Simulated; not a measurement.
**LaOF**

Level of theory: DFT, PBE, scalar-relativistic, no spin polarisation; plane waves to 420 eV with PAW datasets, Γ-centred 8×8×8 mesh, 0.05 eV Gaussian smearing; PAW files: the program's generated set soft_2.

```
CELL_PARAMETERS angstrom
2.03270 1.17358 6.79096
-2.03270 1.17358 6.79096
0.00000 -2.34716 6.79096
ATOMIC_POSITIONS crystal
La 0.24126 0.24126 0.24126
La 0.75874 0.75874 0.75874
O 0.12335 0.12335 0.12335
O 0.87665 0.87665 0.87665
F 0.37127 0.37127 0.37127
F 0.62873 0.62873 0.62873
```

The chain of runs began from a cell as deposited in COD, expanded in volume.

Elastic constants come from the stress of slightly strained cells with relaxed atoms, in GPa, Voigt order xx, yy, zz, yz, xz, xy in the Cartesian frame of the vectors above.

```
174.7  76.7  73.7   9.4   0.0   0.0
 76.7 174.7  73.7  -9.4   0.0   0.0
 73.7  73.7 154.2   0.0   0.0   0.0
  9.4  -9.4   0.0  52.9   0.0   0.0
  0.0   0.0   0.0   0.0  52.9   9.4
  0.0   0.0   0.0   0.0   9.4  49.0
```

Q: Work out the Voigt, Reuss and Hill moduli.

A: Voigt: K = (C11 + C22 + C33 + 2(C12 + C13 + C23))/9 = 106 GPa, G = (C11 + C22 + C33 − C12 − C13 − C23 + 3(C44 + C55 + C66))/15 = 50 GPa. Reuss, from the compliances S = C⁻¹: K = 105 GPa, G = 48 GPa. Hill means: K = 106 GPa, G = 49 GPa.

Q: And Young's modulus, Poisson's ratio, Pugh's ratio and the anisotropy?

A: E = 9KG/(3K + G) = 127 GPa, ν = (3K − 2G)/(6K + 2G) = 0.30, K/G = 2.16 (over the 1.75 that Pugh's rule, made for metals, takes as the line between brittle and ductile), universal anisotropy index 5G_V/G_R + K_V/K_R − 6 = 0.17. The eigenvalues of C are 41, 49, 61, 88, 102, 318 GPa, all positive.

Q: What sound velocities and Debye temperature follow for a polycrystal?

A: With a density of 5.942 g/cm³ (mean mass 58.0 u, 16.20 Å³/atom), K = 105.5 and G = 48.8 GPa from the unrounded constants, v_l = √((K + 4G/3)/ρ) = 5360 m/s and v_t = √(G/ρ) = 2870 m/s. The mean [(1/v_l³ + 2/v_t³)/3]^(−1/3) is 3200 m/s, and θ_D = (ħ/k_B)(6π²/V)^(1/3) v_m ≈ 380 K, with V the volume an atom. This is the low-temperature, elastic estimate.

The equation of state, an independent route, gives B0 = 104 GPa; its match is the Reuss value, 105 GPa, which holds for uniform pressure.

Run time: 3.1 min on 4 threads of Arm Neoverse V2, with other jobs on the host, peak memory 0.79 GiB.

Semilocal functionals underestimate band gaps, commonly by a third or more. The equation of state has an unusual shape (B0′ outside 2.8 to 7.5), so B0 is less sure. For elements this heavy, spin–orbit coupling would shift levels and gaps; it isn't included here. For this crystal the k-mesh misses a band edge: under PBE at the relaxed cell a band path gives a gap of 4.24 eV where the mesh alone gives 4.31 eV, so gaps on the mesh are upper bounds.
